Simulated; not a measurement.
## Sn2Ir under pressure: fit and missing row

Sn2Ir, Fm-3m, a = 6.436 Å. The structure is a COD entry; whether it is the stable form wasn't checked. The program: PBE, PAW, 420 eV, Γ-centred 12×12×12 mesh on 3 atoms, Gaussian smearing 0.10 eV; no spin polarisation. Cell and atoms are relaxed at each pressure, and no other structure is tried, so the rows at high pressure may lie past a change of phase.

| V (Å³/atom) | P (GPa) |
| --- | --- |
| ? | 90.03 |
| 17.439 | 50.01 |
| 19.081 | 25.00 |
| 20.354 | 11.98 |
| 21.479 | 4.00 |
| 22.013 | 1.00 |
| 22.217 | -0.04 |
| 22.428 | -1.05 |

Take V0 = 22.217 Å³/atom, count pressures from its P0 = -0.04 GPa, fit the third-order Birch–Murnaghan form to the other rows, and predict the missing volume.

With the Eulerian strain f = ½[(V0/V)^(2/3) − 1] and y = (P − P0)/[3f(1 + 2f)^(5/2)], the form is the line y = B0 + 1.5 B0 (B0′ − 4) f. Rows (f, y): 0.08760, 127.2; 0.05338, 121.3; 0.03006, 115.2; 0.01139, 111.8; 0.00308, 110.8; -0.00314, 108.9. Means f = 0.03040, y = 115.87; Σ(Δf)² = 0.006033, ΣΔfΔy = 1.223; the slope is their ratio. y = 109.7 + 202.7 f GPa, so B0 = 109.7 GPa and B0′ = 4 + 2 × (202.7)/(3 × 109.7) = 5.23. P = 90.03 GPa is met at f = 0.12634 (y = 135.31), so V = V0 (1 + 2f)^(−3/2) = 15.846 Å³/atom. The run gave 15.793 Å³/atom, so the fit is 0.053 Å³/atom too high, 0.8 % of the span of the series, against an rms of 0.007 Å³/atom on the fitted rows. The row lies outside the fitted range. A fourth-order term fitted to the same rows gives P = 91.35 GPa at this row's volume (the line 91.74, the run 90.03), which recovers part of the miss.

Spin–orbit coupling is left out, which can shift energies with elements as heavy as these.

Run times: 8 of the runs behind this (inputs of 3 atoms) took 15 to 40 s of wall time each (median 27 s), on one thread of Arm Neoverse V1 (where recorded). Among them: PBE cell relaxation, 40 s. Launch command of the longest: `dft run input.yaml --threads 1 --pin off --max-ram 2560MiB --backend cpu --events-out ev --progress --plain --runs-dir out`. Some hosts were shared, and the program was a development build.
